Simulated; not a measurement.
## LuVO₄: ¹⁷O NMR of the central transition

Cell: a structure deposited in the COD (listed for 973 K), its atoms then relaxed with PBE in this cell.

Space group I4_1/amd:1 (No. 141); a = 7.0395, c = 6.2796 Å.

| site | Wyckoff | site symmetry | x | y | z |
| --- | --- | --- | --- | --- | --- |
| Lu | 4a | -4m2 | 0.0000 | 0.5000 | 0.2500 |
| V | 4b | -4m2 | 0.0000 | 0.0000 | 0.5000 |
| O | 16h | .m. | 0.0000 | 0.1874 | 0.3253 |

One atom of each set is listed; the run and its k-mesh use a cell of 12 atoms with edges of 5.89, 5.89, 5.89 Å.

Method: Kohn–Sham DFT, PBE, plane waves and PAW (field gradients read without the response of the frozen cores, which leaves them typically 4 to 6 % off), scalar-relativistic, 420 eV cutoff, Γ-centred 5×5×5 k-points, Fermi–Dirac smearing 0.02 eV.

¹⁷O has I = 5/2 and Q = -25.58 mb (Pyykkö 2018); at 7.05 T its Larmor frequency is ν₀ = 40.7 MHz. Only the quadrupole interaction is simulated: positions count from each site's isotropic chemical shift, and J coupling is left out, as are shift anisotropy and dipolar coupling, which fast spinning averages.

**Question.** What does the ¹⁷O spectrum (fast magic-angle spinning) show for each site?

**Answer.** 

```tsv
site	first shell	C_Q (MHz)	η	P_Q (MHz)	δ_QIS (ppm)	breadth (kHz)
O	1 V at 1.72 Å; also 2 Lu at 2.25–2.43 Å	1.30	0.91	1.47	-7.83	0.710
```

δ_QIS = −(ν_Q²/30ν₀²)[I(I+1) − 3/4](1 + η²/3) × 10⁶ ppm with ν_Q = 3|C_Q|/[2I(2I−1)]; it falls as 1/B₀² in ppm, and the breadth as 1/B₀ in kHz.

Run time: the run behind this (12 atoms in its input) took 36 s on one thread of Intel Xeon 6975P-C (Granite Rapids), with a peak memory of 0.56 GiB. Launch command: `dft run input.yaml --threads 1 --pin off --max-ram 3072MiB --backend cpu --events-out ev --progress --plain --runs-dir out`. The host was shared with other jobs. The program was a development build.
